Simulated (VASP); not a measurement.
Input of a VASP 6.6.1 run:

run.py

```python
from ase.calculators.vasp import Vasp
from ase.dft.bandgap import bandgap
from ase.io import read

atoms = read('CuNi.cif', primitive_cell=True, subtrans_included=False)
atoms.set_initial_magnetic_moments([1.0, 0.6])
calc = Vasp(
    directory='calc',
    xc='pbesol',
    pp='PBE',
    setups={'base': 'minimal', 'Ni': '_GW', 'Cu': '_GW'},
    prec='Accurate',
    encut=550,
    ediff=1e-07,
    ismear=0,
    sigma=0.05,
    lreal=False,
    lasph=True,
    nelm=150,
    algo='Normal',
    isif=2,
    lwave=False,
    lcharg=True,
    ispin=2,
    lorbit=11,
    lmaxmix=4,
    lelf=True,
    lvhar=True,
    kpts=[12, 12, 12],
    gamma=True,
    nbands=22,
)
atoms.calc = calc

print('energy (eV):', atoms.get_potential_energy())
print('free energy (eV):', atoms.get_potential_energy(force_consistent=True))
print('forces (eV/A):')
print(atoms.get_forces())
print('stress (eV/A^3, Voigt):', atoms.get_stress())
print('Fermi level (eV):', calc.get_fermi_level())
print('moment (muB):', atoms.get_magnetic_moment())
print('site moments (muB):', atoms.get_magnetic_moments())
gap, top, bottom = bandgap(calc)
print('band gap (eV):', gap, 'from (spin, k, band)', top, 'to', bottom)
```

File CuNi.cif:

```cif
data_CuNi
_cell_length_a 2.47797141
_cell_length_b 2.47797141
_cell_length_c 12.21454999
_cell_angle_alpha 90.00000000
_cell_angle_beta 90.00000000
_cell_angle_gamma 120.00000000
_space_group_name_H-M_alt 'R-3m'
_space_group_name_Hall '-R 3 2"'
_space_group_IT_number 166
loop_
_space_group_symop_operation_xyz
'x,y,z'
'-x,-y,-z'
'-y,x-y,z'
'y,-x+y,-z'
'-x+y,-x,z'
'x-y,x,-z'
'y,x,-z'
'-y,-x,z'
'x-y,-y,-z'
'-x+y,y,z'
'-x,-x+y,-z'
'x,x-y,z'
'x+2/3,y+1/3,z+1/3'
'-x+2/3,-y+1/3,-z+1/3'
'-y+2/3,x-y+1/3,z+1/3'
'y+2/3,-x+y+1/3,-z+1/3'
'-x+y+2/3,-x+1/3,z+1/3'
'x-y+2/3,x+1/3,-z+1/3'
'y+2/3,x+1/3,-z+1/3'
'-y+2/3,-x+1/3,z+1/3'
'x-y+2/3,-y+1/3,-z+1/3'
'-x+y+2/3,y+1/3,z+1/3'
'-x+2/3,-x+y+1/3,-z+1/3'
'x+2/3,x-y+1/3,z+1/3'
'x+1/3,y+2/3,z+2/3'
'-x+1/3,-y+2/3,-z+2/3'
'-y+1/3,x-y+2/3,z+2/3'
'y+1/3,-x+y+2/3,-z+2/3'
'-x+y+1/3,-x+2/3,z+2/3'
'x-y+1/3,x+2/3,-z+2/3'
'y+1/3,x+2/3,-z+2/3'
'-y+1/3,-x+2/3,z+2/3'
'x-y+1/3,-y+2/3,-z+2/3'
'-x+y+1/3,y+2/3,z+2/3'
'-x+1/3,-x+y+2/3,-z+2/3'
'x+1/3,x-y+2/3,z+2/3'
loop_
_atom_site_label
_atom_site_type_symbol
_atom_site_symmetry_multiplicity
_atom_site_Wyckoff_symbol
_atom_site_fract_x
_atom_site_fract_y
_atom_site_fract_z
_atom_site_occupancy
Cu1 Cu 3 a 0.0000000000 0.0000000000 0.0000000000 1
Ni1 Ni 3 b 0.3333333333 0.6666666667 0.1666666667 1
```

Potentials or basis: VASP PAW PBE potentials, release 64 (Ni_GW, Cu_GW).

The run is started by

```sh
$ python run.py
```

(1) Estimate the band gap on the k mesh.

(2) Predict the net moment.

(3) What does it give for the pressure?

Results:

(1) none (metal or under the smearing width).

(2) 0.00 μB per cell.

(3) -2.7 GPa.

Caveat: the PAW data sets were made with another functional, which shifts forces and pressure a little.

Time and hardware: the PBEsol single point behind this (2 atoms in its input) took 7.3 min (wall time) on one MPI rank of Intel Xeon Platinum 8488C (Sapphire Rapids). The host was shared with other jobs.
